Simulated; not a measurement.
**NbRh, one cell by several methods**

```yaml
crystal:
  lattice:
    - [2.87940, 0.00000, 0.00000]
    - [0.00000, 2.87940, 0.00000]
    - [0.00000, 0.00000, 3.85912]
  atoms:
    - { symbol: Nb, position: [0.00000, 0.00000, 0.00000] }
    - { symbol: Rh, position: [0.50000, 0.50000, 0.50000] }
```

Atoms are numbered in the order listed.

The cell comes from COD entry 2310202, which wasn't checked; take it as a given geometry. The listed cell was then made from it by scaling, straining or moving an atom.

All numbers are computed: DFT, PBEsol, PAW with the program's default frozen-core files, scalar-relativistic; DFT, PBEsol, all-electron LAPW, scalar-relativistic.

For PAW: a Γ-centred 14×14×11 k mesh, Fermi–Dirac smearing of 0.05 eV, cutoff 420 eV, no spin polarisation; the PAW files were made with PBE, and the program remakes their frozen cores for this functional. LAPW targets a basis error of 1 meV/atom. The runs share mesh, smearing and spin set-up. Plane-wave (PAW) pressures include the program's estimate of the Pulay term.

Stress and pressure are positive in compression.

The cell's volume is scaled by 1.04.

```tsv
quantity	PAW	LAPW
pressure (GPa)	-9.35	-9.34
stress xx (GPa)	-9.71	-9.70
stress zz (GPa)	-8.62	-8.62
```

PAW's pressure differs from the LAPW value by about 0.01 GPa or less.

Of two timed runs behind this (inputs of 2 atoms), the shorter took 8.1 s of wall time and the longer 75 s, on one thread of Arm Neoverse V1. Launch command: `dft run input.yaml --threads 1 --pin off --max-ram 2048MiB --backend cpu --events-out ev --progress --plain --runs-dir out`. The hosts were shared, so the times are rough. The program was a development build.
